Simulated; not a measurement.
Crystal: LiPb.

```
Pb Li
1.0
     3.52200    0.00000    0.00000
     0.00000    3.52200    0.00000
     0.00000    0.00000    3.52200
Pb Li
1 1
Direct
  0.00000 0.00000 0.00000
  0.50000 0.50000 0.50000
```

| Property | Result |
| --- | --- |
| Program | unnamed code |
| Task | single point |
| Functional | PBE |
| Potentials or basis | all-electron LAPW, scalar-relativistic |
| Cutoff | 152 eV (chosen from the basis error) |
| Basis error allowed | 0.001 eV/atom |
| k mesh | 8 × 8 × 8 |
| Occupations | fermi-dirac, width 0.05 eV |
| Spin | no spin polarisation |

On this cell: pressure 1.6 GPa; largest force zero by symmetry; band gap on the k mesh none (metal or under the smearing width).

The same run follows on a disturbed copy (atoms moved at random, drawn with an rms of 0.05 Å):

```
Pb Li
1.0
     3.52200    0.00000    0.00000
     0.00000    3.52200    0.00000
     0.00000    0.00000    3.52200
Pb Li
1 1
Cartesian
  0.0342 0.0478 -0.0227
  1.8168 1.8283 1.7957
```

Question: What does the disturbed cell give?

Answer: The energy (extrapolated to zero smearing) moves by +1.7 meV/atom; pressure 1.6 GPa; largest force 0.103 eV/Å; band gap on the k mesh none (metal or under the smearing width).

Forces on the atoms (eV/Å):
```
Pb   0.035  0.031  0.092
Li  -0.035 -0.031 -0.092
```

Of two timed runs behind this (PBE single point; inputs of 2 atoms), the shorter needed 4.8 s of wall time and the longer 51 s, on one thread of Arm Neoverse V2. Launch command: `dft run input.yaml --threads 1 --pin off --max-ram 3072MiB --backend cpu --events-out ev --progress --plain --runs-dir out`. The hosts were shared with other jobs. The program was a development build.
